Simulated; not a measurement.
# YSi2: response to a stretch of c alone

The task here is to estimate one member of a computed series from the others.

Method: DFT PBEsol, scalar-relativistic, plane waves, PAW.

3 further runs of the same task are left out: 3 set aside as unsound or not needed.

**The system as given**

Symmetry: P6/mmm, No. 191, hexagonal system. Conventional cell: a = 4.062 Å, b = 4.062 Å, c = 3.902 Å, α = 90.00°, β = 90.00°, γ = 120.00°. Around Y (site symmetry 6/mmm) lie 12 Si at 3.05 Å. Si (site symmetry -6m2) is surrounded by 3 Si at 2.35 Å and 6 Y at 3.05 Å.

Coordinates:

```cif
data_structure
_symmetry_space_group_name_H-M 'P6/mmm'
_symmetry_Int_Tables_number 191
_cell_length_a 4.0625
_cell_length_b 4.0625
_cell_length_c 3.9024
_cell_angle_alpha 90.000
_cell_angle_beta 90.000
_cell_angle_gamma 120.000
_cell_volume 55.78
loop_
_atom_site_label
_atom_site_type_symbol
_atom_site_symmetry_multiplicity
_atom_site_Wyckoff_symbol
_atom_site_fract_x
_atom_site_fract_y
_atom_site_fract_z
_atom_site_occupancy
Y1 Y 1 a 0.00000 0.00000 0.00000 1
Si1 Si 2 d 0.33333 0.66667 0.50000 1
```

It is the result of an earlier relaxation at this level (volume 18.59 Å³/atom; gap on the mesh: none (metal)).

Set-up of the first run:

input.yaml

```yaml
crystal:
  lattice:
    - [4.0624954773, 0.0, 0.0]
    - [-2.0312477386, 3.5182242861, 0.0]
    - [0.0, 0.0, 3.9023800254]
  atoms:
    - { symbol: "Y", position: [0.0, 0.0, 0.0] }
    - { symbol: Si, position: [0.3333333333, 0.6666666667, 0.5] }
    - { symbol: Si, position: [0.6666666667, 0.3333333333, 0.5] }
basis:
  ecutwfc: 420
kpoints:
  mp_grid: { grid: [12, 12, 14] }
hamiltonian:
  xc: pbesol
scf:
  occupations: { method: gaussian, width: 0.1 }
output:
  forces: true
  stress: true
  eigenvalues: true
```

Run with:

```
$ dft run input.yaml --threads 1 --pin off --max-ram 2560MiB --backend cpu --events-out ev --progress --plain --runs-dir out
```

Steps of the session up to this table: The unstrained reference; The cell strained by -1.0 %; The cell strained by +1.0 %; At -2.0 %; At +2.0 %; At -3.0 %; The cell strained by +3.0 %.

One of the session's tables, all rows but one given; the rest of the session is left out.

Lengths are those of the vectors of the cell that was run; stresses in GPa:

| strain (%) | ΔE (meV/atom) | c (Å) |
| --- | --- | --- |
| -3.0 | 7.3 | 3.785 |
| -2.0 | 3.4 | 3.824 |
| -1.0 | 0.9 | 3.863 |
| +0.0 | 0.0 | 3.902 |
| +1.0 | ? | ? |
| +2.0 | 2.9 | 3.980 |
| +3.0 | 6.8 | 4.019 |

Q: Estimate the row for strain (%) = +1.0 from the others.

Worked estimate for «ΔE (meV/atom)». A straight line through the neighbours (0.0, 0.0) and (2.0, 2.9) gives 0.0 + (2.9 − 0.0) × (1.0 − 0.0) / (2.0 − 0.0) = 1.4; a parabola fitted to 4 rows on both sides gives 0.6.

**Answer.** ΔE (meV/atom): 0.7; c (Å): 3.941. In «ΔE (meV/atom)» the line misses by +0.7 and the parabola by -0.1.

ΔE is over the unstrained cell. Stress in GPa, positive in compression, on the Cartesian axes of the input. 

Wall times with 3 atoms in the input: PBEsol single point (7 runs), 5.1 to 6.7 s each on one thread of Arm Neoverse V2; PBEsol cell relaxation, 43 s on one thread of Arm Neoverse N1. The times give a sense of scale, and aren't a controlled comparison. The hosts were shared, so the times are rough. The program was a development build.
